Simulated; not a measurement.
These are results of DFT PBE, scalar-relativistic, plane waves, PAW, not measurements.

Cutoff 420 eV; k points 8×8×8 on the computed 6-atom cell (Γ-centred); Gaussian smearing, width 0.10 eV; no spin polarisation.

```yaml
crystal:
  lattice:
    - [0.00000, 3.66787, 3.66787]
    - [3.72454, 0.00000, 3.66787]
    - [3.72454, 3.66787, 0.00000]
  atoms:
    - { symbol: Sc, position: [0.49902, 0.50098, 0.50098] }
    - { symbol: Sc, position: [0.74902, 0.75098, 0.75098] }
    - { symbol: Al, position: [0.11903, 0.12655, 0.12247] }
    - { symbol: Al, position: [0.63195, 0.12247, 0.12655] }
    - { symbol: Al, position: [0.12345, 0.61805, 0.13097] }
    - { symbol: Al, position: [0.12753, 0.13097, 0.61805] }
```

**Question.** Is this geometry at equilibrium? Which atom feels the largest force?

**Answer.** It isn't. Atom 3 (Al) feels (0.01, 0.44, 0.32) eV/Å, 0.541 eV/Å in size, and symmetry-related atoms feel the same size.

**Question.** Give all forces and the stress.

**Answer.**
| atom | Fx | Fy | Fz |
| --- | --- | --- | --- |
| Sc1 | -0.013 | 0.000 | 0.000 |
| Sc2 | -0.013 | 0.000 | 0.000 |
| Al3 | 0.006 | 0.439 | 0.315 |
| Al4 | 0.006 | -0.439 | -0.315 |
| Al5 | 0.006 | -0.315 | 0.439 |
| Al6 | 0.006 | 0.315 | -0.439 |
Stress (GPa, compression positive):
```
 7.01  0.00  0.00
 0.00 10.11  0.00
 0.00  0.00 10.11
```

Cost: 1 run of about 0.59 core-minutes, on Arm Neoverse N1 (shared hosts).